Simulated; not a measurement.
Ca2AsI:

```
CELL_PARAMETERS angstrom
2.19850 1.26930 7.43000
-2.19850 1.26930 7.43000
0.00000 -2.53861 7.43000
ATOMIC_POSITIONS crystal
I 0.00000 0.00000 0.00000
As 0.50000 0.50000 0.50000
Ca 0.76870 0.76870 0.76870
Ca 0.23130 0.23130 0.23130
```

Base run:

- Program: an electronic-structure code
- Functional: RPBE
- Potentials or basis: built-in PAW
- Cutoff: 420 eV (not typed: the program's choice for these potentials)
- k mesh: 7 × 7 × 7
- Occupations: gaussian, width 0.05 eV
- Spin: no spin polarisation

Its results: band gap on the k mesh 1.67 eV, indirect (least direct gap 1.96 eV); pressure 1.9 GPa; largest force 0.015 eV/Å.

The run is repeated on the same cell with these changes: functional from RPBE to PBE; occupations from gaussian, width 0.05 eV to gaussian, width 0.02 eV. What comes out?

Band gap on the k mesh 1.60 eV, indirect (least direct gap 1.89 eV); pressure 0.3 GPa; largest force 0.007 eV/Å.

Caveats: odd divisions of the mesh miss points on the zone boundary, where band edges often lie, so the gap on the mesh can be too wide; spin-orbit coupling is left out, which moves the levels of the heavy elements; the PAW data sets come from PBE, with cores solved anew for the run's functional, which leaves a small shift of forces and pressure (some runs).

A k mesh can miss the band edges.

Wall-clock times with 4 atoms in the input: RPBE single point, 9.5 s; PBE single point, 10 s. They ran on one thread of Intel Xeon at 2.3 GHz. Launch command: `dft run input.yaml --threads 1 --pin off --max-ram 3584MiB --backend cpu --events-out ev --progress --plain --runs-dir out`. The times give a sense of scale, and aren't a controlled comparison. The hosts were shared, so the times are rough. The program was a development build.
